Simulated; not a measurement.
(021) slab cut from the bulk of MoP₄, C2/c (No. 15); the slab's formula is MoP4:

```yaml
crystal:
  lattice:
    - [5.34181, 0.00000, 0.00000]
    - [-0.60059, 7.84141, 0.00000]
    - [0.00000, 0.00000, 25.72317]
  atoms:
    - { symbol: Mo, position: [0.33867, 0.42684, 0.29157] }
    - { symbol: P, position: [0.78101, 0.86565, 0.29174] }
    - { symbol: P, position: [0.38923, 0.92488, 0.31021] }
    - { symbol: P, position: [0.01263, 0.23717, 0.32805] }
    - { symbol: P, position: [0.25560, 0.67464, 0.34669] }
    - { symbol: P, position: [0.62945, 0.30292, 0.34855] }
    - { symbol: P, position: [0.87242, 0.74040, 0.36719] }
    - { symbol: P, position: [0.49582, 0.05268, 0.38503] }
    - { symbol: P, position: [0.10404, 0.11192, 0.40350] }
    - { symbol: Mo, position: [0.54638, 0.55073, 0.40367] }
    - { symbol: Mo, position: [0.78119, 0.91562, 0.44395] }
    - { symbol: P, position: [0.22353, 0.35443, 0.44412] }
    - { symbol: P, position: [0.83175, 0.41367, 0.46259] }
    - { symbol: P, position: [0.45515, 0.72595, 0.48043] }
    - { symbol: P, position: [0.69812, 0.16343, 0.49907] }
    - { symbol: P, position: [0.07197, 0.79171, 0.50093] }
    - { symbol: P, position: [0.31494, 0.22919, 0.51957] }
    - { symbol: P, position: [0.93834, 0.54147, 0.53741] }
    - { symbol: P, position: [0.54656, 0.60070, 0.55588] }
    - { symbol: Mo, position: [0.98890, 0.03952, 0.55605] }
    - { symbol: Mo, position: [0.22371, 0.40440, 0.59633] }
    - { symbol: P, position: [0.66605, 0.84322, 0.59650] }
    - { symbol: P, position: [0.27427, 0.90245, 0.61497] }
    - { symbol: P, position: [0.89767, 0.21474, 0.63281] }
    - { symbol: P, position: [0.14064, 0.65221, 0.65145] }
    - { symbol: P, position: [0.51450, 0.28049, 0.65331] }
    - { symbol: P, position: [0.75747, 0.71797, 0.67195] }
    - { symbol: P, position: [0.38087, 0.03025, 0.68979] }
    - { symbol: P, position: [0.98909, 0.08949, 0.70826] }
    - { symbol: Mo, position: [0.43143, 0.52830, 0.70843] }
```

Computed with an electronic-structure code, DFT PBE, scalar-relativistic, plane waves, PAW. Cutoff 420 eV; k points 7×5×1 on the computed 30-atom cell (Γ-centred); Gaussian smearing, width 0.10 eV; no spin polarisation. A dipole correction removes the field between periodic images along c.

Q: What forces act on the atoms?

A:
```csv
atom,Fx (eV/Å),Fy (eV/Å),Fz (eV/Å)
Mo1,-0.429,-0.221,3.003
P2,-0.239,0.167,0.157
P3,0.771,-0.264,-0.516
P4,1.110,0.673,-1.100
P5,0.150,-0.598,-0.517
P6,-0.886,0.650,-0.528
P7,-0.239,0.127,-0.708
P8,-0.056,-0.380,-0.296
P9,-0.014,0.016,0.079
Mo10,-0.039,-0.292,0.202
Mo11,-0.011,0.054,0.389
P12,-0.075,0.082,-0.097
P13,0.009,0.041,0.020
P14,-0.009,0.042,-0.071
P15,-0.007,-0.039,-0.009
P16,0.007,0.039,0.009
P17,0.009,-0.042,0.071
P18,-0.009,-0.041,-0.020
P19,0.075,-0.082,0.097
Mo20,0.011,-0.054,-0.389
Mo21,0.039,0.292,-0.202
P22,0.014,-0.016,-0.079
P23,0.056,0.380,0.296
P24,0.239,-0.127,0.708
P25,0.886,-0.650,0.528
P26,-0.150,0.598,0.517
P27,-1.110,-0.673,1.100
P28,-0.771,0.264,0.516
P29,0.239,-0.167,-0.157
Mo30,0.429,0.221,-3.003
```

Cost: 1 run of about 5 core-minutes, on Intel Xeon Platinum 8375C (Ice Lake) (shared hosts).